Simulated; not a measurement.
CF4 with an F vacancy: gradients before and after relaxing the atoms

Start: a supercell of CF4 (space group C2/c) built from a Materials Project structure (computed, not necessarily an observed phase), with all atoms left at the host's positions.

```yaml
crystal:
  lattice:
    - [-4.11776, 4.18288, 7.11250]
    - [-4.11776, -4.18288, 7.11250]
    - [12.37618, 0.00000, -7.11250]
  atoms:
    - { symbol: C, position: [0.15993, 0.59007, 0.50000] }
    - { symbol: C, position: [0.65993, 0.09007, 0.50000] }
    - { symbol: C, position: [0.65993, 0.59007, 0.00000] }
    - { symbol: C, position: [0.15993, 0.09007, 0.00000] }
    - { symbol: C, position: [0.84007, 0.40993, 0.50000] }
    - { symbol: C, position: [0.34007, 0.90993, 0.50000] }
    - { symbol: C, position: [0.34007, 0.40993, 0.00000] }
    - { symbol: C, position: [0.84007, 0.90993, 0.00000] }
    - { symbol: F, position: [0.66439, 0.77819, 0.14830] }
    - { symbol: F, position: [0.66439, 0.27819, 0.64830] }
    - { symbol: F, position: [0.16439, 0.77819, 0.64830] }
    - { symbol: F, position: [0.47181, 0.58561, 0.85170] }
    - { symbol: F, position: [0.97181, 0.08561, 0.85170] }
    - { symbol: F, position: [0.97181, 0.58561, 0.35170] }
    - { symbol: F, position: [0.47181, 0.08561, 0.35170] }
    - { symbol: F, position: [0.83561, 0.72181, 0.85170] }
    - { symbol: F, position: [0.33561, 0.22181, 0.85170] }
    - { symbol: F, position: [0.33561, 0.72181, 0.35170] }
    - { symbol: F, position: [0.83561, 0.22181, 0.35170] }
    - { symbol: F, position: [0.52819, 0.41439, 0.14830] }
    - { symbol: F, position: [0.02819, 0.91439, 0.14830] }
    - { symbol: F, position: [0.02819, 0.41439, 0.64830] }
    - { symbol: F, position: [0.52819, 0.91439, 0.64830] }
    - { symbol: F, position: [0.65717, 0.41136, 0.46505] }
    - { symbol: F, position: [0.15717, 0.91136, 0.46505] }
    - { symbol: F, position: [0.15717, 0.41136, 0.96505] }
    - { symbol: F, position: [0.65717, 0.91136, 0.96505] }
    - { symbol: F, position: [0.83864, 0.59283, 0.53495] }
    - { symbol: F, position: [0.33864, 0.09283, 0.53495] }
    - { symbol: F, position: [0.33864, 0.59283, 0.03495] }
    - { symbol: F, position: [0.83864, 0.09283, 0.03495] }
    - { symbol: F, position: [0.34283, 0.58864, 0.53495] }
    - { symbol: F, position: [0.84283, 0.08864, 0.53495] }
    - { symbol: F, position: [0.84283, 0.58864, 0.03495] }
    - { symbol: F, position: [0.34283, 0.08864, 0.03495] }
    - { symbol: F, position: [0.16136, 0.40717, 0.46505] }
    - { symbol: F, position: [0.66136, 0.90717, 0.46505] }
    - { symbol: F, position: [0.66136, 0.40717, 0.96505] }
    - { symbol: F, position: [0.16136, 0.90717, 0.96505] }
```

Sites (sets of like atoms) are named by element and the number of their first atom in this list.

The numbers come from a DFT calculation (PBE, plane waves and PAW, scalar-relativistic, 420 eV cutoff, Γ-centred 3×3×3 k-points, Fermi–Dirac smearing 0.01 eV, cell charge +1).

The largest force at the start is 9.4 eV/Å. Relaxing the ions at fixed cell moves them by 0.456 Å at most (atom 4, C) and 0.122 Å rms.

```tsv
site	atom	moved (Å)	first shell before	first shell after	V_zz before (10²¹ V/m²)	η before
C1	1	0.114	4 F at 1.33 Å	4 F at 1.33–1.36 Å	0.15	0.44
C2	2	0.080	4 F at 1.33 Å	4 F at 1.33–1.34 Å	0.13	0.87
C4	4	0.456	3 F at 1.33 Å	3 F at 1.24–1.25 Å	1.46	0.00
F13	13	0.103	1 C at 1.33 Å	1 C at 1.24 Å	31.3	0.42
F26	26	0.095	1 C at 1.33 Å	1 C at 1.34 Å	27.4	0.03
F27	27	0.167	1 C at 1.33 Å	1 C at 1.33 Å	27.8	0.01
F31	31	0.221	1 C at 1.33 Å	1 C at 1.35 Å	27.3	0.04
F35	35	0.140	1 C at 1.33 Å	1 C at 1.25 Å	31.2	0.42
F37	37	0.075	1 C at 1.33 Å	1 C at 1.34 Å	27.2	0.07
F39	39	0.196	1 C at 1.33 Å	1 C at 1.24 Å	31.3	0.41
```

Task: How do the gradients change?

Result: 

| site | atom | V_zz after | η after | change of V_zz |
| --- | --- | --- | --- | --- |
| C1 | 1 | 0.41 | 0.02 | +0.26 |
| C2 | 2 | 0.13 | 0.64 | 0.00 |
| C4 | 4 | 2.22 | 0.01 | +0.76 |
| F13 | 13 | 25.2 | 0.65 | -6.09 |
| F26 | 26 | 27.6 | 0.03 | +0.23 |
| F27 | 27 | 27.9 | 0.01 | +0.18 |
| F31 | 31 | 27.6 | 0.03 | +0.24 |
| F35 | 35 | 25.2 | 0.65 | – |
| F37 | 37 | 27.7 | 0.03 | +0.46 |
| F39 | 39 | 25.2 | 0.65 | -6.17 |

The largest change of V_zz along a kept axis is on F39, from 31.3 to 25.2. The whole tensor moves most on F35, by 24.60 along its most changed direction. In per cent, |V_zz| changes by +52 on C, -20 to +2 on F (all sites that start above 0.5, bar those whose gradient vanishes or changes sign or whose main axis turns by over 40°). Where |V_zz| stays above 0.1 and the axes keep their order, η moves most on C1, from 0.44 to 0.02. On F35, C8, C7, C5 (not all in the table) the largest principal value lies along another axis in the second run, so the two V_zz can't be compared directly. The table leaves out 29 of the 39 sites, with |V_zz| up to 27.93; their tensors move by 2.51 at most along any direction. The statements above cover all sites. The host's own positions weren't relaxed first, so part of the change far from the defect can be the host's relaxation.

The defect repeats with the cell of 39 atoms, so it feels its images: sites between two images don't show the values beside a lone defect, and zeros or small values of η there can come from the images' arrangement. C and F carry a gradient in the pure host already, so the values there aren't the defect's effect alone. A uniform background compensates the cell's charge.
Before: With a gap of 0.1 eV on this mesh, small gradients can still move by 0.1 × 10²¹ V/m² or more as the k-mesh gets denser. The neighbours have not yet relaxed around the defect (largest force 9.4 eV/Å), so the values at and beside it are those of a strained start, not of the defect in a real crystal.

Cost: of two timed runs behind this (inputs of 39 atoms), the shorter needed 72 s of wall time and the longer 6 min, on 4 threads of Arm Neoverse V2. Launch command: `dft run input.yaml --threads 4 --pin off --max-ram 8192MiB --backend cpu --events-out ev --progress --plain --runs-dir out`. The machines were shared with other jobs. The program was a development build.
